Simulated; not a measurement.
RbH: ab initio molecular dynamics

Level of theory: DFT PBE, scalar-relativistic, plane waves, PAW. The runs took a 420 eV cutoff, a shifted (0.5, 0.5, 0.5 steps) 2×2×2 mesh and Fermi–Dirac smearing (0.069 eV). The mesh is coarse. No spin polarisation.

16 atoms, starting at 1.02 times the perfect crystal's volume (space group Fm-3m, the cell as given, not relaxed at this level); Langevin thermostat at 800 K (friction 0.005 fs⁻¹), fixed cell; 41 steps of 1 fs. The run is short and not equilibrated. The time step is on the long side.

First frame:

```
Rb H
1.0
     0.00000    6.07698    6.07698
     6.07698    0.00000    6.07698
     6.07698    6.07698    0.00000
Rb H
8 8
Direct
  0.00000 0.00000 0.00000
  0.00000 0.00000 0.50000
  0.00000 0.50000 0.00000
  0.00000 0.50000 0.50000
  0.50000 0.00000 0.00000
  0.50000 0.00000 0.50000
  0.50000 0.50000 0.00000
  0.50000 0.50000 0.50000
  0.25000 0.25000 0.25000
  0.25000 0.25000 0.75000
  0.25000 0.75000 0.25000
  0.25000 0.75000 0.75000
  0.75000 0.25000 0.25000
  0.75000 0.25000 0.75000
  0.75000 0.75000 0.25000
  0.75000 0.75000 0.75000
```

```yaml
Mean_temperature_over_the_second_half: 587 K
Mean_pressure_over_the_second_half_kinetic_part_included: 0.4 GPa
Mean_potential_energy_above_the_perfect_crystal_as_given_at_volume_ratio_1;_besides_heat_the_difference_comes_from_the_volume_2_%_larger;_its_own_run_had_another_smearing_without_effect_beside_its_gap: 26 meV/atom
Mean-square_drift_of_H_from_first_to_last_step_mean_shift_of_all_atoms_removed: 0.11 Å²
Mean-square_drift_of_Rb_from_first_to_last_step_mean_shift_of_all_atoms_removed: 0.03 Å²
```

Pair distribution functions g(r), second half of the run, up to half the cell's height:

```csv
r (Å),H-Rb
2.45,0.0
2.55,0.1
2.65,1.1
2.75,2.0
2.85,4.7
2.95,5.0
3.05,6.7
3.15,4.2
3.25,2.4
3.35,2.5
3.45,0.3
```

Along the run (potential energy from its first value; pressure with the kinetic part):

| t (fs) | T (K) | ΔE_pot (meV/atom) | P (GPa) |
| --- | --- | --- | --- |
| 0.0 | 750 | 0.0 | 0.2 |
| 1.0 | 753 | 0.4 | 0.2 |
| 2.0 | 769 | 1.7 | 0.3 |
| 3.0 | 743 | 3.7 | 0.3 |
| 4.0 | 724 | 6.4 | 0.3 |
| 5.0 | 679 | 9.6 | 0.3 |
| 6.0 | 614 | 13.2 | 0.3 |
| 7.0 | 594 | 17.0 | 0.3 |
| 8.0 | 560 | 21.0 | 0.4 |
| 9.0 | 551 | 24.9 | 0.4 |
| 10.0 | 538 | 28.9 | 0.4 |
| 11.0 | 476 | 32.4 | 0.5 |
| 12.0 | 440 | 35.3 | 0.5 |
| 13.0 | 442 | 37.6 | 0.5 |
| 14.0 | 426 | 39.4 | 0.5 |
| 15.0 | 412 | 40.7 | 0.5 |
| 16.0 | 436 | 41.4 | 0.6 |
| 17.0 | 447 | 41.2 | 0.6 |
| 18.0 | 447 | 40.3 | 0.6 |
| 19.0 | 468 | 39.0 | 0.6 |
| 20.0 | 477 | 37.6 | 0.6 |
| 21.0 | 468 | 35.9 | 0.6 |
| 22.0 | 502 | 33.9 | 0.6 |
| 23.0 | 508 | 31.9 | 0.6 |
| 24.0 | 508 | 29.9 | 0.5 |
| 25.0 | 533 | 28.1 | 0.5 |
| 26.0 | 588 | 26.2 | 0.5 |
| 27.0 | 605 | 24.5 | 0.5 |
| 28.0 | 580 | 23.0 | 0.4 |
| 29.0 | 594 | 22.1 | 0.4 |
| 30.0 | 626 | 21.4 | 0.4 |
| 31.0 | 665 | 20.8 | 0.4 |
| 32.0 | 637 | 20.6 | 0.4 |
| 33.0 | 621 | 20.6 | 0.4 |
| 34.0 | 622 | 20.9 | 0.4 |
| 35.0 | 640 | 21.4 | 0.4 |
| 36.0 | 614 | 22.4 | 0.4 |
| 37.0 | 601 | 23.7 | 0.3 |
| 38.0 | 575 | 25.3 | 0.3 |
| 39.0 | 623 | 27.2 | 0.4 |
| 40.0 | 602 | 29.1 | 0.4 |
| 41.0 | 622 | 31.2 | 0.4 |

Cost: 1 run of about 4.2 core-minutes (earlier runs that led there not counted), on Arm Neoverse V2 (shared hosts).